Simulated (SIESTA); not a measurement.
# CuPd under changes of volume

One of the cells (13.408 Å³/atom); the others are scaled copies at fixed shape and fractional positions:

```
Pd Cu
1.0
     1.35458    0.78207    4.21895
    -1.35458    0.78207    4.21895
     0.00000   -1.56413    4.21895
Pd Cu
1 1
Direct
  0.50000 0.50000 0.50000
  0.00000 0.00000 0.00000
```

The cell comes from a database or a generator and needn't be the stable form of this composition.

- Program: SIESTA 5.4.2
- Functional: PBEsol
- Potentials or basis: PseudoDojo 0.4 standard (PBEsol files)
- Basis: DZP (energy shift 0.003 Ry; two zetas on semicore shells)
- Grid cutoff: 800 Ry
- Energy shift: 0.003 Ry
- k mesh: 11 × 11 × 11
- Occupations: fermi-dirac, width 0.05 eV
- Spin: no spin polarisation

```tsv
volume (Å³/atom)	energy over the lowest point (meV/atom)	pressure (GPa)
12.604	14.70	8.9
12.872	?	?
13.140	0.00	0.1
13.408	3.08	-3.5
13.676	11.65	-6.4
13.945	24.90	-9.3
14.213	42.69	-11.8
```

Problem. What does the run at 12.872 Å³/atom give?

Solution. Energy over the lowest point 3.67 meV/atom; pressure 4.4 GPa.

Worked out: A Birch-Murnaghan fit of order 3 (a polynomial in V^(-2/3)) to the other rows has its minimum at 13.15 Å³/atom with B0 = V·E''(V) = 190 GPa and B' = 6.1 at fixed shape and positions, which overstates the stiffness. It gives 3.63 meV/atom at 12.872 Å³/atom, against the run's 3.67, and -dE/dV = 4.3 GPa, against 4.4.

Energies are extrapolated to zero smearing.

Caveats: short orbitals over semicore shells can move pressures by several GPa; the basis of atomic orbitals isn't converged, which shifts pressures, moduli and gaps.

Run times: 7 timed runs behind this (PBEsol single point; inputs of 2 atoms) took 3.4 to 4.3 min of wall time each (median 3.8 min), on one thread of Arm Neoverse V1. Launch command of the longest: `siesta < CuPd.fdf > CuPd.out 2>&1`. The hosts were shared with other jobs.
